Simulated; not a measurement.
**YAlSi: further runs on the relaxed cell**

An exercise on one series of results from a longer session: the logs are not shown, and one member is left open.

Method: DFT r2SCAN, scalar-relativistic, plane waves, PAW.

1 further run of the same task is left out (set aside as unsound or not needed).

## Starting point

It takes space group Cmcm (No. 63, orthorhombic). Conventional cell: a = 3.985 Å, b = 10.339 Å, c = 5.708 Å, α = 90.00°, β = 90.00°, γ = 90.00°. Y (site symmetry m2m) is surrounded by 5 Si at 2.92 to 3.03 Å and 4 Al at 3.17 Å. Al (site symmetry 2/m) is surrounded by 4 Si at 2.65 Å and 2 Al at 2.85 Å. Si (site symmetry m2m) is surrounded by 4 Al at 2.65 Å and 5 Y at 2.92 to 3.03 Å.

Structure file:

```xyz
6
Lattice="1.9927 -5.1693 0.0000 1.9927 5.1693 0.0000 0.0000 0.0000 5.7085" Properties=species:S:1:pos:R:3 pbc="T T T"
Y     1.9927   -2.0122    4.2814
Y     1.9927    2.0122    1.4271
Al    0.0000    0.0000    2.8542
Al    0.0000    0.0000    0.0000
Si    1.9927    1.0198    4.2814
Si    1.9927   -1.0198    1.4271
```

This cell was relaxed beforehand with the same method: volume 19.60 Å³/atom, gap on the mesh none (metal).

Set-up of the first run:

input.yaml

```yaml
crystal:
  lattice:
    - [1.9726058387, -5.1170751538, 0.0]
    - [1.9726058387, 5.1170751538, 0.0]
    - [0.0, 0.0, 5.6508056432]
  atoms:
    - { symbol: "Y", position: [0.6946256033, 0.3053743967, 0.75] }
    - { symbol: "Y", position: [0.3053743967, 0.6946256033, 0.25] }
    - { symbol: Al, position: [0.0, 0.0, 0.5] }
    - { symbol: Al, position: [0.0, 0.0, 0.0] }
    - { symbol: Si, position: [0.4013556225, 0.5986443775, 0.75] }
    - { symbol: Si, position: [0.5986443775, 0.4013556225, 0.25] }
basis:
  ecutwfc: 500
kpoints:
  mp_grid: { grid: [10, 10, 6] }
hamiltonian:
  xc: r2scan
scf:
  occupations: { method: gaussian, width: 0.1 }
output:
  forces: true
  stress: true
  eigenvalues: true
relax:
  adjacent_minimum: "off"
  f_tol: 0.01
  max_steps: 30
  cell: { stress_tol: 0.1, fix: [volume] }
```

On the command line:

```sh
$ dft run input.yaml --threads 1 --pin off --max-ram 2560MiB --backend cpu --events-out ev --progress --plain --runs-dir out
```

Among the steps run: Volume × 0.97; Volume × 1.03; Volume × 0.94; The cell scaled to 1.06 of its volume; Point at V/V0 = 0.91; Volume × 1.10; Volume × 0.88.

One table of the session follows, with a row left open; its other results are not shown here.

It belongs to the step «Equation of state». 

| volume (Å³/atom) | energy above the lowest point (meV/atom) | pressure (GPa) |
| --- | --- | --- |
| 17.249 | 101.4 | 15.39 |
| 17.837 | 53.9 | 10.61 |
| 18.425 | 22.7 | 6.51 |
| 19.013 | 5.4 | 3.01 |
| 19.601 | 0.0 | -0.01 |
| 20.189 | 4.9 | -2.59 |
| 20.777 | ? | ? |
| 21.561 | 48.2 | -7.24 |

Q: Estimate the row for volume (Å³/atom) = 20.777 from the others.

Worked estimate for «energy above the lowest point (meV/atom)». A straight line through the neighbours (20.189, 4.9) and (21.561, 48.2) gives 4.9 + (48.2 − 4.9) × (20.777 − 20.189) / (21.561 − 20.189) = 23.5; a parabola fitted to 3 rows on both sides gives 18.0.

**Answer.** energy above the lowest point (meV/atom): 18.5; pressure (GPa): -4.79. In «energy above the lowest point (meV/atom)» the line misses by +5.0 and the parabola by -0.5.

Wall-clock times with 6 atoms in the input, where recorded: r2SCAN fixed-volume relaxation (7 runs), 2.7 to 3.1 min each; r2SCAN cell relaxation, 3.6 min. They ran on one thread of AMD EPYC 7R43 (Zen 3). The times give a sense of scale, and aren't a controlled comparison. The hosts were shared with other jobs. The program was a development build.
